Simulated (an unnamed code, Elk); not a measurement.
**Density of states of MnSe**

```
CELL_PARAMETERS angstrom
0.00000 2.91000 2.91000
2.91000 0.00000 2.91000
2.91000 2.91000 0.00000
ATOMIC_POSITIONS crystal
Mn 0.00000 0.00000 0.00000
Se 0.75000 0.75000 0.75000
```

Conventional cell: a = 5.820 Å, b = 5.820 Å, c = 5.820 Å, α = 90.00°, β = 90.00°, γ = 90.00°. Around Mn (atom 1) lie 4 Se at 2.52 Å. Around Se (atom 2) lie 4 Mn at 2.52 Å.

The cell is COD entry 1010117, as deposited and not checked against the literature; nothing was relaxed. It is an old determination, and later ones may differ.

Runs of this kind can end on a higher state of the open shell or of the magnetic order, so this needn't be the ground state of the method.

Computed with DFT, PBE, all-electron APW+lo, Dirac cores, scalar-relativistic bands in Elk 11.2.3 with local patches.

Settings: a Γ-centred 10×10×10 k mesh, Fermi–Dirac smearing of 0.0272 eV, R·Kmax = 8 on the mean sphere radius, lmax = 10, spin-polarised from start moments Mn1 up, ending with a cell moment of 4.91 μB; the unnamed code's LAPW agrees with Elk's plain run of this crystal in finding no gap and within 0.2 μB a magnetic atom in the moment (where the two part, Elk's levels and gaps are left out).

States per eV and cell, averaged over 0.4 eV, from -5.9 to 3.9 eV, with energies (bin centres) from the Fermi level; empty bins are left out. The partial columns, the largest 4 alone, are parts inside the muffin-tin spheres by angular momentum, or the part between the spheres (interstitial), summed over atoms of an element and both spins.

```tsv
E (eV)	spin-up	spin-down	Mn d	interstitial	Se p	Mn s
-5.8	0.11	0.00	0.02	0.06	0.03	0.01
-5.4	1.37	0.00	0.21	0.66	0.38	0.10
-5.0	1.23	0.10	0.26	0.61	0.37	0.08
-4.7	2.40	1.14	1.14	1.29	0.95	0.10
-4.3	2.36	1.06	1.19	1.17	0.92	0.08
-3.9	0.31	0.59	0.19	0.36	0.30	0.02
-3.5	2.47	1.04	2.23	0.76	0.44	0.02
-3.1	3.28	2.57	3.17	1.40	1.15	0.02
-2.7	1.22	1.28	1.12	0.68	0.61	0.02
-2.3	1.00	0.00	0.61	0.22	0.11	0.02
-2.0	1.12	0.00	0.59	0.29	0.19	0.01
-1.6	1.19	0.00	0.55	0.32	0.25	0.01
-1.2	1.09	0.00	0.45	0.30	0.28	0.01
-0.8	0.87	0.00	0.34	0.23	0.26	0.00
-0.4	0.49	0.00	0.18	0.12	0.16	0.00
0.0	0.22	0.65	0.51	0.25	0.08	0.00
0.4	0.04	1.99	1.50	0.46	0.03	0.01
0.7	0.00	3.25	2.59	0.56	0.02	0.02
1.1	0.00	2.13	1.72	0.33	0.03	0.01
1.5	0.02	2.17	1.70	0.33	0.09	0.01
1.9	0.04	1.79	1.32	0.31	0.13	0.02
2.3	0.08	0.73	0.52	0.16	0.09	0.01
2.7	0.27	0.25	0.18	0.20	0.06	0.02
3.1	0.55	0.08	0.06	0.38	0.06	0.04
3.4	0.68	0.12	0.05	0.50	0.07	0.06
3.8	0.61	0.26	0.06	0.55	0.07	0.07
```

(1) Which of the resolved shells contributes most within 0.3 eV of the Fermi level?

(2) Where is the centre of the filled Mn d states between -15 eV and the top of the filled states?

Results:

(1) Mn d, with 64 % of all states there; Se p follows with 6 %.

(2) -3.16 eV from the Fermi level.

Wall times with 2 atoms in the input: unnamed code, 86 s on one thread (processor not recorded). The unnamed code was a development build.
